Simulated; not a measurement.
Set up this calculation, as the native input.

| Property | Result |
| --- | --- |
| Task | elastic constants |
| Functional | LDA |
| Potentials or basis | built-in PAW |
| Cutoff | 420 eV (not typed: the program's choice for these potentials) |
| k mesh | 7 × 7 × 6 |
| Occupations | fermi-dirac, width 0.05 eV |
| Spin | no spin polarisation |
| Atoms under strain | clamped |

NbRu:

```xyz
2
Lattice="3.0000 0.0000 0.0000 0.0000 3.0000 0.0000 0.0000 0.0000 3.3800" Properties=species:S:1:pos:R:3 pbc="T T T"
Ru    1.5000    1.5000    1.6900
Nb    0.0000    0.0000    0.0000
```

One way to write it, as run:

input.yaml

```yaml
crystal:
  lattice:
    - [3.0, 0.0, 0.0]
    - [0.0, 3.0, 0.0]
    - [0.0, 0.0, 3.38]
  atoms:
    - { symbol: Ru, position: [0.5, 0.5, 0.5] }
    - { symbol: Nb, position: [0.0, 0.0, 0.0] }
hamiltonian:
  xc: lda
  pseudopotentials: { kind: paw }
kpoints:
  mp_grid: { grid: [7, 7, 6] }
scf:
  occupations: { method: fermi_dirac, width: 0.05 }
output:
  forces: true
  stress: true
elastic:
  mode: clamped_ion
  stencil: two_point
```

Potentials or basis: built-in PAW.

Launch:

```sh
$ dft run input.yaml --threads 2 --pin off --max-ram 5632MiB --backend cpu --events-out ev --progress --plain --runs-dir out
```

It gave:

```
Pressure               : -0.4 GPa
Band gap on the k mesh : none (metal or under the smearing width)
Voigt bulk modulus     : 266 GPa
```

Caveat: elastic constants of metals need much finer meshes, so these are rough; the PAW data sets come from PBE, with cores solved anew for the run's functional, which leaves a small shift of forces and pressure.

It took 18 s on 2 threads of Intel(R) Xeon(R) Processor @ 2.50GHz (Skylake/Cascade Lake), on a shared host, peak memory 0.37 GiB.
